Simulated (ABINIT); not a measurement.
SrMoO3:

```
Mo Sr O
1.0
     4.08058    0.00000    0.00000
     0.00000    4.08058    0.00000
     0.00000    0.00000    4.08058
Mo Sr O
1 1 3
Direct
  0.00000 0.00000 0.00000
  0.50000 0.50000 0.50000
  0.00000 0.00000 0.50000
  0.00000 0.50000 0.00000
  0.50000 0.00000 0.00000
```

The cell is a database's computed one.

Base run:

```yaml
Program: ABINIT 10.8.3 (patched build)
Functional: LDA
Potentials_or_basis: JTH PAW LDA v2.0
Cutoff: 626 eV
k_mesh: 7 × 7 × 7
Occupations: fermi-dirac, width 0.05 eV
Spin: no spin polarisation
```

Its results: band gap on the k mesh none (metal or under the smearing width); pressure -20.5 GPa.

Problem. After a change of settings the same cell gave: band gap on the k mesh none (metal or under the smearing width); pressure -18.9 GPa. Which change was it?
A. k mesh from 7 × 7 × 7 to 3 × 3 × 3
B. functional from LDA to PW91; potentials or basis from JTH PAW LDA v2.0 to JTH PAW PBE v2.0
C. functional from LDA to SOGGA; potentials or basis from JTH PAW LDA v2.0 to JTH PAW PBE v2.0
D. k mesh from 7 × 7 × 7 to 6 × 6 × 6

Solution. A.

Caveats: some runs use coarse meshes; so large a pressure means that the cell lies far from this level's equilibrium, or that cutoff or potentials fall short.

Runs at the PBE level aren't shown here.

Timing: 9 timed runs behind this (inputs of 5 atoms) took 11 s to 2.4 min of wall time each (median 1.7 min), on one thread of Arm Neoverse V1 or Arm Neoverse V2. For example: LDA single point (2 runs), 11 to 49 s each; LDA band structure, 1.8 min; SOGGA band structure, 2 min; PW91 band structure, 2.4 min. The times give a sense of scale, and aren't a controlled comparison. The hosts were shared with other jobs.
